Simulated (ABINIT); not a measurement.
# BaO2 (I4/mmm) in ABINIT: reference runs

Aim: a first look at BaO2 with PBE, on the cell as given.

Program: ABINIT 10.8.3 (patched build). These are calculated values, not measurements. Logs are shortened: lines on timing, memory, paths and dates and some standing lists are left out, and cuts for length are marked. The log counts tension as positive stress, the text compression.

## (1) The structure

It takes space group I4/mmm (No. 139, tetragonal). Conventional cell: a = 3.802 Å, b = 3.802 Å, c = 6.779 Å, α = 90.00°, β = 90.00°, γ = 90.00°. Ba (site symmetry 4/mmm) has 10 O at 2.65 to 2.79 Å as nearest neighbours. O (site symmetry 4mm) has 1 O at 1.48 Å as nearest neighbours.

## (2) Single point, PBE

run.abi reads:

```
# Pseudopotentials
pp_dirpath "./"
pseudos "Ba.GGA_PBE-JTH.xml, O.GGA_PBE-JTH.xml"

# Structure
acell 8.1747716943 8.1747716943 8.1747716943
rprim
    -0.4393996006     0.4393996006     0.7834896183
     0.4393996006    -0.4393996006     0.7834896183
     0.4393996006     0.4393996006    -0.7834896183
ntypat 2
znucl 56 8
natom 3
typat 1 2 2
xcart
     0.0000000000     0.0000000000     0.0000000000
     0.0000000000     0.0000000000     4.1302009800
     0.0000000000     0.0000000000     2.6483990200 Angstrom

# Plane-wave basis
ecut 23.0
pawecutdg 45.0
pawxcdev 0

# k points
kptopt 1
ngkpt 10 10 10
nshiftk 1
shiftk 0.0 0.0 0.0

# Exchange and correlation
ixc 11

# Bands and occupations
nband 15
occopt 3
tsmear 0.05 eV

# SCF cycle
nstep 100
tolvrs 1.0e-9

# Output
iomode 3
prtwf 0
prtden 0
prteig 0
prtebands 0
```

Potentials or basis: JTH PAW PBE v2.0.

The run is started by

```console
$ abinit run.abi > log 2>&1
```

run.abo:

```text
.Version 10.8.3 of ABINIT
 Symmetries : space group I4/m m m (#139); Bravais tI (body-center tetrag.)
================================================================================
 Values of the parameters that define the memory need of the present run
     intxc =       0    ionmov =       0      iscf =      17    lmnmax =      18
     lnmax =       6     mgfft =      36  mpssoang =       3    mqgrid =    3001
     natom =       3  nloc_mem =       2    nspden =       1   nspinor =       1
    nsppol =       1      nsym =      16    n1xccc =       1    ntypat =       2
    occopt =       3   xclevel =       2
       mpw =        1762          nfft =       46656          nkpt =         102
 PAW method is used; the additional fine FFT grid is defined by:
   mgfftf=        50    nfftf =    125000
================================================================================
================================================================================

--------------------------------------------------------------------------------
------------- Echo of variables that govern the present computation ------------
--------------------------------------------------------------------------------
 -outvars: echo values of preprocessed input variables --------
            acell      8.1747716943E+00  8.1747716943E+00  8.1747716943E+00 Bohr
              amu      1.37327000E+02  1.59994000E+01
             ecut      2.30000000E+01 Hartree
                       outvar_i_n : Printing only first  50 k-points.
              ixc          11
                       outvar_i_n : Printing only first  50 k-points.
         kptrlatt       10    0    0      0   10    0      0    0   10
          kptrlen      7.18398283E+01
            natom           3
            nband          15
            ngfft          36      36      36
          ngfftdg          50      50      50
             nkpt         102
            nstep         100
             nsym          16
           ntypat           2
                       prtocc : prtvol=0, do not print more k-points.
           occopt           3
        pawecutdg      4.50000000E+01 Hartree
         pawxcdev           0
           prtden           0
        prtebands           0
           prteig           0
            prtwf           0
            rprim     -4.3939960060E-01  4.3939960060E-01  7.8348961830E-01
                       4.3939960060E-01 -4.3939960060E-01  7.8348961830E-01
                       4.3939960060E-01  4.3939960060E-01 -7.8348961830E-01
          spgroup         139
           tolvrs      1.00000000E-09
           tsmear      1.83746611E-03 Hartree
            typat      1  2  2
           useylm           1
                       outvars : Printing only first  50 k-points.
           xangst      0.0000000000E+00  0.0000000000E+00  0.0000000000E+00
                       8.3263672171E-17 -8.3263672171E-17  4.1302009778E+00
                      -1.7187729253E-18  1.7187729253E-18  2.6483990178E+00
            xcart      0.0000000000E+00  0.0000000000E+00  0.0000000000E+00
                       1.5734553664E-16 -1.5734553664E-16  7.8049486931E+00
                      -3.2480101015E-18  3.2480101015E-18  5.0047488158E+00
             xred      0.0000000000E+00  0.0000000000E+00  0.0000000000E+00
                       6.0930000007E-01  6.0930000007E-01  0.0000000000E+00
                       3.9069999993E-01  3.9069999993E-01  0.0000000000E+00
            znucl       56.00000    8.00000

================================================================================

 chkinp: Checking input parameters for consistency.

================================================================================
== DATASET  1 ==================================================================

--- !DatasetInfo
iteration_state: {dtset: 1, }
dimensions: {natom: 3, nkpt: 102, mband: 15, nsppol: 1, nspinor: 1, nspden: 1, mpw: 1762, }
cutoff_energies: {ecut:  23.0, pawecutdg:  45.0, }
electrons: {nelect:   2.20000000E+01, charge:   0.00000000E+00, occopt:   3.00000000E+00, tsmear:   1.83746611E-03, }
meta: {optdriver: 0, ionmov: 0, optcell: 0, iscf: 17, paral_kgb: 0, }
...

 Exchange-correlation functional for the present dataset will be:
  GGA: Perdew-Burke-Ernzerhof functional - ixc=11
  J.P.Perdew, K.Burke, M.Ernzerhof, PRL 77, 3865 (1996)

 Real(R)+Recip(G) space primitive vectors, cartesian coordinates (Bohr,Bohr^-1):
 R(1)= -3.5919914  3.5919914  6.4048488  G(1)=  0.0000000  0.1391986  0.0780659
 R(2)=  3.5919914 -3.5919914  6.4048488  G(2)=  0.1391986  0.0000000  0.0780659
 R(3)=  3.5919914  3.5919914 -6.4048488  G(3)=  0.1391986  0.1391986  0.0000000
 Unit cell volume ucvol=  3.3055174E+02 bohr^3
 Angles (23,13,12)=  1.27868841E+02  1.27868841E+02  7.68375972E+01 degrees
[... 66 lines left out ...]
lattice_lengths: [   8.17477,    8.17477,    8.17477, ]
lattice_angles: [127.869, 127.869,  76.838, ] # degrees, (23, 13, 12)
lattice_volume:   3.3055174E+02
convergence: {deltae: -3.679E-11, res2:  3.060E-10, residm:  1.132E-04, diffor: null, }
etotal    :  -5.81756074E+01
entropy   :   0.00000000E+00
fermie    :   1.56988476E-01
cartesian_stress_tensor: # hartree/bohr^3
- [ -1.33232811E-04,   0.00000000E+00,   0.00000000E+00, ]
- [  0.00000000E+00,  -1.33232811E-04,   0.00000000E+00, ]
- [  0.00000000E+00,   0.00000000E+00,  -1.70027206E-04, ]
pressure_GPa:   4.2807E+00
xred      :
- [  0.0000E+00,   0.0000E+00,   0.0000E+00, Ba]
- [  6.0930E-01,   6.0930E-01,   0.0000E+00,  O]
- [  3.9070E-01,   3.9070E-01,   0.0000E+00,  O]
cartesian_forces: # hartree/bohr
- [ -0.00000000E+00,  -0.00000000E+00,  -0.00000000E+00, ]
- [  9.07510179E-21,   9.07510179E-21,   1.27042841E-03, ]
- [ -9.07510179E-21,  -9.07510179E-21,  -1.27042841E-03, ]
force_length_stats: {min:   0.00000000E+00, max:   1.27042841E-03, mean:   8.46952272E-04, }
...

 Integrated electronic density in atomic spheres:
 ------------------------------------------------
 Atom  Sphere_radius  Integrated_density
    1        2.31519          6.52249745
    2        1.41465          4.49261263
    3        1.41465          4.49261263

================================================================================

 ----iterations are completed or convergence reached----

 Mean square residual over all n,k,spin=   40.521E-08; max=  11.325E-05
 reduced coordinates (array xred) for    3 atoms
       0.000000000000      0.000000000000      0.000000000000
       0.609300000070      0.609300000070      0.000000000000
       0.390699999930      0.390699999930      0.000000000000
 rms dE/dt=  6.6438E-03; max dE/dt=  8.1369E-03; dE/dt below (all hartree)
    1       0.000000000000      0.000000000000      0.000000000000
    2      -0.008136901808     -0.008136901808      0.008136901808
    3       0.008136901808      0.008136901808     -0.008136901808

 cartesian coordinates (angstrom) at end:
    1      0.00000000000000     0.00000000000000     0.00000000000000
    2      0.00000000000000    -0.00000000000000     4.13020097783964
    3     -0.00000000000000     0.00000000000000     2.64839901783964

 cartesian forces (hartree/bohr) at end:
    1     -0.00000000000000    -0.00000000000000    -0.00000000000000
    2      0.00000000000000     0.00000000000000     0.00127042840826
    3     -0.00000000000000    -0.00000000000000    -0.00127042840826
 frms,max,avg= 5.9888569E-04 1.2704284E-03   0.000E+00  0.000E+00  0.000E+00 h/b

 cartesian forces (eV/Angstrom) at end:
    1     -0.00000000000000    -0.00000000000000    -0.00000000000000
    2      0.00000000000000     0.00000000000000     0.06532805537763
    3     -0.00000000000000    -0.00000000000000    -0.06532805537763
 frms,max,avg= 3.0795941E-02 6.5328055E-02   0.000E+00  0.000E+00  0.000E+00 e/A
 length scales=  8.174771694300  8.174771694300  8.174771694300 bohr
              =  4.325902882024  4.325902882024  4.325902882024 angstroms
 Fermi (or HOMO) energy (hartree) =   0.15699   Average Vxc (hartree)=  -0.37754
 Eigenvalues (hartree) for nkpt= 102  k points:
 kpt#   1, nband= 15, wtk=  0.00100, kpt=  0.0000  0.0000  0.0000 (reduced coord)
  -0.85333   -0.64596   -0.41388   -0.29078   -0.29044   -0.29044   -0.11714   -0.01421
  -0.01421    0.07089    0.07089    0.23671    0.28643    0.30503    0.38207
      occupation numbers for kpt#   1
   2.00000    2.00000    2.00000    2.00000    2.00000    2.00000    2.00000    2.00000
   2.00000    2.00000    2.00000    0.00000    0.00000    0.00000    0.00000
 prteigrs : prtvol=0 or 1, do not print more k-points.

--- !EnergyTerms
iteration_state     : {dtset: 1, }
comment             : Components of total free energy in Hartree
kinetic             :  2.42728200193121E+01
hartree             :  1.26234869562839E+01
xc                  : -1.55544949392814E+01
Ewald energy        : -4.73571311832099E+01
psp_core            :  4.71679289525403E+00
local_psp           : -3.99711631555581E+01
PAW spherical_terms :  3.09408595665658E+00
internal            : -5.81756034505427E+01
'-kT*entropy'       : -4.23745393102988E-13
total_energy        : -5.81756034505432E+01
total_energy_eV     : -1.58303881558575E+03
...

--- !EnergyTermsDC
iteration_state     : {dtset: 1, }
comment             : '"Double-counting" decomposition of free energy'
band_energy         : -5.59238299603052E+00
Ewald energy        : -4.73571311832099E+01
psp_core            :  4.71679289525403E+00
xc_dc               : -1.22122748575905E+01
PAW spherical_terms :  2.26938871880262E+00
internal            : -5.81756074227742E+01
'-kT*entropy'       : -4.23745393102988E-13
total_energy_dc     : -5.81756074227746E+01
total_energy_dc_eV  : -1.58303892367568E+03
...

--- !EnergyTermsWithPAWCore
iteration_state     : {dtset: 1, }
comment             : 'Components of total free energy, including PAW core contributions'
Total energy        : -8.28620456690995E+03
Total energy DC     : -8.28620457088218E+03
Total energy (eV)   : -2.25479112983398E+05
Total energy DC (eV): -2.25479113091488E+05
...

 Cartesian components of stress tensor (hartree/bohr^3)
  sigma(1 1)= -1.33232811E-04  sigma(3 2)=  0.00000000E+00
  sigma(2 2)= -1.33232811E-04  sigma(3 1)=  0.00000000E+00
  sigma(3 3)= -1.70027206E-04  sigma(2 1)=  0.00000000E+00

-Cartesian components of stress tensor (GPa)         [Pressure=  4.2807E+00 GPa]
- sigma(1 1)= -3.91984464E+00  sigma(3 2)=  0.00000000E+00
- sigma(2 2)= -3.91984464E+00  sigma(3 1)=  0.00000000E+00
- sigma(3 3)= -5.00237309E+00  sigma(2 1)=  0.00000000E+00

== END DATASET(S) ==============================================================
================================================================================

 -outvars: echo values of variables after computation  --------
            acell      8.1747716943E+00  8.1747716943E+00  8.1747716943E+00 Bohr
           etotal     -5.8175607423E+01
            fcart     -0.0000000000E+00 -0.0000000000E+00 -0.0000000000E+00
                       9.0751017909E-21  9.0751017909E-21  1.2704284083E-03
                      -9.0751017909E-21 -9.0751017909E-21 -1.2704284083E-03
            rprim     -4.3939960060E-01  4.3939960060E-01  7.8348961830E-01
                       4.3939960060E-01 -4.3939960060E-01  7.8348961830E-01
                       4.3939960060E-01  4.3939960060E-01 -7.8348961830E-01
           strten     -1.3323281139E-04 -1.3323281139E-04 -1.7002720559E-04
                       0.0000000000E+00  0.0000000000E+00  0.0000000000E+00
           xangst      0.0000000000E+00  0.0000000000E+00  0.0000000000E+00
                       8.3263672171E-17 -8.3263672171E-17  4.1302009778E+00
                      -1.7187729253E-18  1.7187729253E-18  2.6483990178E+00
             xred      0.0000000000E+00  0.0000000000E+00  0.0000000000E+00
                       6.0930000007E-01  6.0930000007E-01  0.0000000000E+00
                       3.9069999993E-01  3.9069999993E-01  0.0000000000E+00
 Calculation completed.
```

Wall time 91 s (1 thread of Arm Neoverse V2, shared host); peak memory 0.2 GiB.

What came out:

```
Free energy            : -1583.0389 eV
Pressure               : 4.3 GPa
Largest force          : 0.065 eV/Å
Band gap on the k mesh : 2.17 eV, direct
```

Forces in eV/Å, atoms in the order of the input:
```
Ba   0.000  0.000  0.000
O    0.000  0.000  0.065
O    0.000  0.000 -0.065
```

Stress tensor (GPa, compression positive):
```
3.92 0.00 0.00
0.00 3.92 0.00
0.00 0.00 5.00
```

Levels at points of the mesh, in eV from the valence-band top:
| k point | band 7 | band 8 | band 9 | band 10 | band 11 | band 12 | band 13 | band 14 | band 15 |
| --- | --- | --- | --- | --- | --- | --- | --- | --- | --- |
| (0.00, 0.00, 0.00) | -6.29 | -3.49 | -3.49 | -1.18 | -1.18 | 3.33 | 4.69 | 5.19 | 7.29 |
| (0.50, 0.00, 0.00) | -4.91 | -4.74 | -4.60 | -0.46 | -0.33 | 3.14 | 5.00 | 6.03 | 7.20 |
| (0.50, 0.50, 0.00) | -5.70 | -3.22 | -3.14 | -2.29 | -0.24 | 4.91 | 6.38 | 6.59 | 7.96 |
| (0.50, 0.50, 0.50) | -5.31 | -3.48 | -3.48 | 0.00 | 0.00 | 2.17 | 4.41 | 5.97 | 8.00 |

Caveat: this set's barium file shifts pressures by 1.5 GPa and gaps by 0.1 eV against other sets; spin-orbit coupling is left out, which moves the levels of the heavy elements; the atomic spheres overlap.
